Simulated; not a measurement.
Crystal: PtS2.

```
Pt S
1.0
     3.54320    0.00000    0.00000
    -1.77160    3.06850    0.00000
     0.00000    0.00000    5.03880
Pt S
1 2
Direct
  0.00000 0.00000 0.00000
  0.66667 0.33333 0.77300
  0.33333 0.66667 0.22700
```

* Program: an electronic-structure code
* Task: relaxation of cell and atoms
* Functional: RPBE
* Potentials or basis: built-in PAW
* Cutoff: 420 eV (not typed: the program's choice for these potentials)
* k mesh: 9 × 9 × 5
* Occupations: fermi-dirac, width 0.05 eV
* Spin: no spin polarisation

At the start: volume 18.26 Å³/atom.

Where does the relaxation end?

It ends after 18 steps and the volume is 27.23 Å³/atom (+49.1 %); space group P-3m1 (No. 164, to 0.05 Å).

The path:
```tsv
step	energy change (eV)	largest force (eV/Å)	volume (Å³)
1	0.0000	1.3250	54.78
2	-0.2504	0.0158	60.38
3	-0.2932	0.0086	63.12
4	-0.3193	0.0726	65.09
5	-0.3252	0.0191	67.48
6	-0.3258	0.0077	67.02
7	-0.3466	0.0026	67.02
8	-0.3603	0.0077	68.88
9	-0.3738	0.0317	71.52
10	-0.3807	0.0091	74.37
11	-0.3809	0.0372	75.81
12	-0.3812	0.0006	75.56
13	-0.3866	0.0016	75.56
14	-0.3888	0.0032	77.06
15	-0.3907	0.0295	79.81
16	-0.3908	0.0077	81.48
17	-0.3908	0.0011	81.70
18	-0.3922	0.0005	81.70
```

Final structure:
```yaml
crystal:
  lattice:
    - [3.60201, 0.00000, 0.00000]
    - [-1.80100, 3.11943, 0.00000]
    - [0.00000, 0.00000, 7.27079]
  atoms:
    - { symbol: Pt, position: [0.00000, 0.00000, 0.00000] }
    - { symbol: S, position: [0.66667, 0.33333, 0.83089] }
    - { symbol: S, position: [0.33333, 0.66667, 0.16911] }
```

Caveat: the volume moved by over 15 %; the plane-wave basis is chosen anew once the cell has moved, so the energies of steps on either side of that aren't comparable; this functional lacks dispersion, which binds the layers, so the pressure and a relaxed spacing across them are unreliable, and here the layers came unbound; the volume moved by +49 % from the deposited cell, more than functionals usually miss; the PAW data sets come from PBE, with cores solved anew for the run's functional, which leaves a small shift of forces and pressure.

Cost: the RPBE cell relaxation behind this (3 atoms in its input) took 18 s (wall time) on 2 threads of Intel Xeon Platinum 8488C (Sapphire Rapids), with a peak memory of 0.45 GiB. Launch command: `dft run input.yaml --threads 2 --pin off --max-ram 5632MiB --backend cpu --events-out ev --progress --plain --runs-dir out`. The host was shared with other jobs. The program was a development build.
